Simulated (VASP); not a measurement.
ScF3:

```
CELL_PARAMETERS angstrom
4.01245 0.00000 0.00000
0.00000 4.01245 0.00000
0.00000 0.00000 4.01245
ATOMIC_POSITIONS crystal
Sc 0.00000 0.00000 0.00000
F 0.00000 0.00000 0.50000
F 0.00000 0.50000 0.00000
F 0.50000 0.00000 0.00000
```

- Program: VASP 6.6.1
- Task: relaxation of cell and atoms
- Functional: BLYP
- Dispersion: D3(BJ)
- Potentials or basis: VASP PAW PBE potentials, release 64 (Sc_sv, F)
- Cutoff: 600 eV
- k mesh: 7 × 7 × 7
- Occupations: fermi-dirac, width 0.05 eV
- Spin: no spin polarisation

At the start: pressure 3.7 GPa; volume 16.15 Å³/atom.

**Question.** Where does the relaxation end?

**Answer.** Over 3 steps the energy falls by 7.1 meV/atom and the volume is 16.77 Å³/atom (+3.9 %); space group Pm-3m (No. 221, to 0.05 Å).

The path:
```csv
step,energy change (eV),largest force (eV/Å),pressure (GPa),volume (Å³)
1,0.0000,0.0000,3.74,64.60
2,-0.0234,0.0000,-1.42,68.18
3,-0.0283,0.0000,-0.04,67.10
```

Final structure:
```
CELL_PARAMETERS angstrom
4.06356 0.00000 0.00000
0.00000 4.06356 0.00000
0.00000 0.00000 4.06356
ATOMIC_POSITIONS crystal
Sc 0.00000 0.00000 0.00000
F 0.00000 0.00000 0.50000
F 0.00000 0.50000 0.00000
F 0.50000 0.00000 0.00000
```

Caveat: the PAW data sets were made with another functional, which shifts forces and pressure a little.

Run time: the BLYP+D3(BJ) cell relaxation behind this (4 atoms in its input) took 68 s (wall time) on one MPI rank of AMD EPYC 9R45 (Zen 5). The command was `mpirun -np 1 vasp_std > vasp.out`. The host was shared, so the time is rough.
